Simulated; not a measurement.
Crystal: FeI2.

```
CELL_PARAMETERS angstrom
4.04000 0.00000 0.00000
-2.02000 3.49874 0.00000
0.00000 0.00000 6.75000
ATOMIC_POSITIONS crystal
I 0.66667 0.33333 0.75000
I 0.33333 0.66667 0.25000
Fe 0.00000 0.00000 0.00000
```

| Property | Result |
| --- | --- |
| Program | unnamed code |
| Task | relaxation of cell and atoms |
| Functional | revPBE |
| Dispersion | D4 |
| Potentials or basis | built-in PAW |
| Cutoff | 420 eV (not typed: the program's choice for these potentials) |
| k mesh | 8 × 8 × 4 |
| Occupations | fermi-dirac, width 0.05 eV |
| Spin | collinear spin, ferromagnetic start |
| Starting moments | [0.0, 0.0, 3.0] μB |

At the start: volume 31.80 Å³/atom.

Task: How do energy, volume and symmetry change on relaxing?

Result: It ends after 5 steps and the volume is 29.57 Å³/atom (-7.0 %); space group P-3m1 (No. 164, to 0.05 Å); moment 4.00 μB per cell.

The path:
```csv
step,energy change (eV),largest force (eV/Å),volume (Å³)
1,0.0000,0.5271,95.41
2,-0.0405,0.4905,92.18
3,-0.0823,0.0351,89.08
4,-0.0828,0.0032,88.70
5,-0.0813,0.0031,88.70
```

Final structure:
```
I Fe
1.0
     3.93787    0.00000    0.00000
    -1.96893    3.41029    0.00000
     0.00000    0.00000    6.60496
I Fe
2 1
Direct
  0.66667 0.33333 0.75403
  0.33333 0.66667 0.24597
  0.00000 0.00000 0.00000
```

Caveat: the plane-wave basis is chosen anew once the cell has moved, so the energies of steps on either side of that aren't comparable; the PAW data sets come from PBE, with cores solved anew for the run's functional, which leaves a small shift of forces and pressure.

The revPBE+D4 cell relaxation behind this (3 atoms in its input) needed 34 s of wall time on 2 threads of Intel Xeon Platinum 8175M (Skylake/Cascade Lake), with a peak memory of 0.55 GiB. The command was `dft run input.yaml --threads 2 --pin off --max-ram 5632MiB --backend cpu --events-out ev --progress --plain --runs-dir out`. The host was shared, and the program was a development build.
